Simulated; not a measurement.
Zn2SiO4 single point

input.yaml

```yaml
crystal:
  lattice:
    - [-3.536496, 3.536496, 3.262334]
    - [3.536496, -3.536496, 3.262334]
    - [3.536496, 3.536496, -3.262334]
  atoms:
    - { symbol: Zn, position: [0.375, 0.282, 0.407] }
    - { symbol: Zn, position: [0.718, 0.125, 0.093] }
    - { symbol: Zn, position: [0.875, 0.968, 0.593] }
    - { symbol: Zn, position: [0.032, 0.625, 0.907] }
    - { symbol: Si, position: [0.5, 0.5, 0.0] }
    - { symbol: Si, position: [0.25, 0.75, 0.5] }
    - { symbol: O, position: [0.6266, 0.4455, 0.7969] }
    - { symbol: O, position: [0.5545, 0.3514, 0.1811] }
    - { symbol: O, position: [0.6486, 0.8297, 0.2031] }
    - { symbol: O, position: [0.1703, 0.3734, 0.8189] }
    - { symbol: O, position: [0.1234, 0.4203, 0.3189] }
    - { symbol: O, position: [0.1955, 0.8766, 0.2969] }
    - { symbol: O, position: [0.1014, 0.8045, 0.6811] }
    - { symbol: O, position: [0.5797, 0.8986, 0.7031] }
  symmetry: { tolerance: 0.0003 }
kpoints:
  mp_grid: { grid: [6, 6, 6], shift: [0, 0, 0] }
  band_path:
    path:
      - [0.0, 0.0, 0.0]
      - [0.0, 0.0, 0.5]
      - [-0.5, 0.5, 0.5]
      - [0.0, 0.0, 0.0]
      - [0.46274066, 0.46274066, -0.46274066]
      - [-0.46274066, 0.53725934, 0.46274066]
      - [-0.5, 0.5, 0.5]
      - [0.0, 0.0, 0.5]
      - [0.25, 0.25, 0.25]
      - [0.0, 0.5, 0.0]
      - [0.0, 0.0, 0.0]
    npoints: 6
magnetization:
  spin_polarized: false
scf:
  occupations: { method: fermi_dirac }
  lower_state_search: "off"
  max_iter: 200
hamiltonian:
  pseudopotentials: { kind: paw }
  xc: pbe
basis:
  ecutwfc: 420
  fft_grid_basis: typed
output:
  forces: true
  stress: true
  eigenvalues: true
  bader: true
  populations: true
  elf: true
  write_potential: true
  volumetric_format: npy
  dos:
    e_range: [-12, 8]
    de: 0.05
    projected: { site_lists: { O: [O], Si: [Si], Zn: [Zn] } }
checkpoint:
  read: saved_state
```

The saved state is an earlier solution for the same cell, perhaps on another mesh. 

Excerpt of what it printed:

```
Pseudopotentials: kind: paw
Pseudopotential: Zn, paw, valence charge 12, recommended cutoff 420 eV (normal), Zn.paw
Pseudopotential: Si, paw, valence charge 4, recommended cutoff 420 eV (normal), Si.paw
Pseudopotential: O, paw, valence charge 6, recommended cutoff 420 eV (normal), O.paw
Functional definition: PBE
  exchange = pbe_x(kappa = kappa, mu = beta*pi^2/3)
  correlation = pbe_c(beta = beta)
Crystal: 14 atoms, lattice volume = 163.205 Å³
Basis set: ecut = 420 eV, 3159 PW (Γ), exchange–correlation on 80×80×80 points (8 copies of the dense FFT grid, shifted against one another)
Bands: 66, of which v1, the nominal top of the filled ones, is band 52 counted from 1 (51 counted from 0)
Symmetry: 8 space group operations
Space group: I-42d (ITA 122), of the structure as read, at distance tolerance 1.6e-3 Å
k-points: 30 of 216 (time reversal used)
Initial density: read from a saved state, or passed on in memory by an earlier SCF of this step, an earlier step, the calling program or the single point that the run made first
Functional: x = pbe(κ = 0.804, μ = 0.2195), c = pbe(β = 0.0667)
SCF iter   1: F=—  Δρ=5.25e-4  dr2=1.56e-4
SCF iter   2: F=—  Δρ=2.89e-4  dr2=6.14e-5
SCF iter   3: F=—  Δρ=4.33e-5  dr2=1.93e-6
SCF iter   4: F=—  Δρ=2.13e-5  dr2=6.96e-7
SCF iter   5: F=-19095.4828 eV  Δρ=5.83e-6  dr2=4.31e-8
Free energy (F): -19095.4828 eV
Harris-Foulkes:  -19095.4828 eV  (|F-HF|=2.72e-8)
Internal energy: -19095.4827 eV  (E = F + TS)
E sigma→0 (E₀):  -19095.4827 eV
Entropy (-TS):    0.0000 eV (-0.000 meV/atom)
Fermi energy:    7.2557 eV
--- Per-component energies (eV) ---
  E_band       = 13.2417
  E_kinetic    = 2028.0441
  E_local      = -10078.0147  (includes V_loc(G=0)·N_el)
  E_nonlocal   = 2915.8913
  E_hartree    = 4060.4079
  E_xc         = -1247.5239
  E_vxc        = -1052.7553  (∫ρ·V_xc dr)
  E_paw        = -9628.3808  (= ΣΔE_a)
  E_vpaw       = -1920.7430  (= ΣTr[D̂ρ^β])
  E_aug_tail   = 0.0187  (compensation charges beyond the density's cutoff)
  E_ewald      = -7145.9253
  E_smearing   =  0.0000  (= −TS)
--- Forces (eV/Å), atoms counted from 1 ---
  atom   1  Zn     0.0682     0.0000     0.0000
  atom   2  Zn     0.0000    -0.0682     0.0000
  atom   3  Zn    -0.0682     0.0000     0.0000
  atom   4  Zn     0.0000     0.0682     0.0000
  atom   5  Si     0.0000     0.0000     0.0000
  atom   6  Si     0.0000     0.0000     0.0000
  atom   7  O     -0.7264    -0.1127     0.6121
  atom   8  O     -0.1127     0.7264    -0.6121
  atom   9  O      0.7264     0.1127     0.6121
  atom  10  O      0.1127    -0.7264    -0.6121
  atom  11  O     -0.7264     0.1127    -0.6121
  atom  12  O     -0.1127    -0.7264     0.6121
  atom  13  O      0.7264    -0.1127    -0.6121
  atom  14  O      0.1127     0.7264     0.6121
--- Stress (GPa, compression-positive) ---
        2.6579       0.0000       0.0000
        0.0000       2.6579       0.0000
        0.0000       0.0000       2.7528
  P = ⅓ Tr σ = 2.6896 GPa (26.896 kbar)
--- Löwdin populations: 14 sites ---
  site symbol       q [e]
     0     Zn     10.5143
     1     Zn     10.5143
     2     Zn     10.5143
     3     Zn     10.5143
     4     Si      2.3897
     5     Si      2.3897
     6      O      7.0164
     7      O      7.0164
     8      O      7.0164
     9      O      7.0164
    10      O      7.0164
    11      O      7.0164
    12      O      7.0164
    13      O      7.0164
  spilling = 0.0099 (of n_electrons = 104.0000)
--- Bader charges: 14 sites ---
  site symbol  charge [e]  shift [e]
     0     Zn      1.3039     0.0105
     1     Zn      1.3038     0.0105
     2     Zn      1.3038     0.0105
     3     Zn      1.3038     0.0105
     4     Si      3.2518     0.0115
     5     Si      3.2519     0.0115
     6      O     -1.4648     0.0024
     7      O     -1.4649     0.0024
     8      O     -1.4649     0.0024
     9      O     -1.4649     0.0024
    10      O     -1.4649     0.0024
    11      O     -1.4649     0.0024
    12      O     -1.4649     0.0024
    13      O     -1.4649     0.0024
```

Origin: a database entry at a rescaled volume.

Time and hardware: the run behind this (14 atoms in its input) took 2.2 min of wall time on one thread (processor not recorded). The program was a development build.
